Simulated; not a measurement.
# LiHg: pressure against volume

An exercise on one series of results from a longer session: the logs are not shown, and one member is left open.

Computed with an electronic-structure code (DFT PBE, scalar-relativistic, unless a step's input says otherwise).

## The structure to begin with

Symmetry: Pm-3m, No. 221, cubic system. The conventional cell has a = 3.287 Å, b = 3.287 Å, c = 3.287 Å, α = 90.00°, β = 90.00°, γ = 90.00°. Li (site symmetry m-3m) is surrounded by 8 Hg at 2.85 Å. Hg (site symmetry m-3m) has 8 Li at 2.85 Å as nearest neighbours.

As a file:

```cif
data_structure
_symmetry_space_group_name_H-M 'Pm-3m'
_symmetry_Int_Tables_number 221
_cell_length_a 3.2870
_cell_length_b 3.2870
_cell_length_c 3.2870
_cell_angle_alpha 90.000
_cell_angle_beta 90.000
_cell_angle_gamma 90.000
_cell_volume 35.51
loop_
_atom_site_label
_atom_site_type_symbol
_atom_site_symmetry_multiplicity
_atom_site_Wyckoff_symbol
_atom_site_fract_x
_atom_site_fract_y
_atom_site_fract_z
_atom_site_occupancy
Li1 Li 1 a 0.00000 0.00000 0.00000 1
Hg1 Hg 1 b 0.50000 0.50000 0.50000 1
```

The file gives the conventional cell by its symmetry; the runs use the cell typed in the input.

The structure is an experimental refinement, used without relaxation.

Atoms are numbered in the order of the input: Li1, Hg2.

The first run:

input.yaml reads:

```yaml
crystal:
  lattice:
    - [3.2312773708, 0.0, 0.0]
    - [0.0, 3.2312773708, 0.0]
    - [0.0, 0.0, 3.2312773708]
  atoms:
    - { symbol: Li, position: [0.0, 0.0, 0.0] }
    - { symbol: Hg, position: [0.5, 0.5, 0.5] }
kpoints:
  mp_grid: { grid: [12, 12, 12] }
scf:
  occupations: { method: fermi_dirac, width: 0.05 }
hamiltonian:
  xc: pbe
  pseudopotentials: { kind: all_electron, lapw: { basis_error: 0.00025 } }
output:
  forces: true
  stress: true
  eigenvalues: true
```

Command:

```
$ dft run input.yaml --threads 1 --pin off --max-ram 2048MiB --backend cpu --events-out ev --progress --plain --runs-dir out
```

Steps of the session up to this table: Volume × 0.95, LAPW; Volume × 0.95, PAW; Volume × 0.95, crystal datasets; Volume × 0.975, LAPW; Volume × 0.975, PAW; Volume × 1.025, LAPW; Volume × 1.025, PAW; Volume × 1.05, LAPW; Volume × 1.05, PAW; Volume × 1.05, crystal datasets.

One of the session's tables, all rows but one given; the rest of the session is left out.

```
          method  volume (Å³/atom)  pressure (GPa)
            LAPW            16.869            4.04
            LAPW            17.313            2.77
            LAPW            17.757            1.67
            LAPW            18.201            0.73
            LAPW            18.645               ?
             PAW            16.869            4.05
             PAW            17.313            2.78
             PAW            17.757            1.69
             PAW            18.201            0.74
             PAW            18.645           -0.06
crystal datasets            16.869            4.03
crystal datasets            17.757            1.67
crystal datasets            18.645           -0.08
```

**Question.** Estimate the row for LAPW, 18.645.

**Answer.** pressure (GPa): -0.07. In the column «pressure (GPa)» it lies between crystal datasets, 18.645 (-0.08) and PAW, 18.645 (-0.06).

Limits of these values: Warnings in the runs' records: gradients without spin orbit, crystal datasets made.

Run times: 13 timed runs behind this (inputs of 2 atoms) needed 2.8 to 14 s of wall time each (median 7.2 s), on one thread of AMD EPYC 9R14 (Zen 4). The hosts were shared, and the program was a development build.
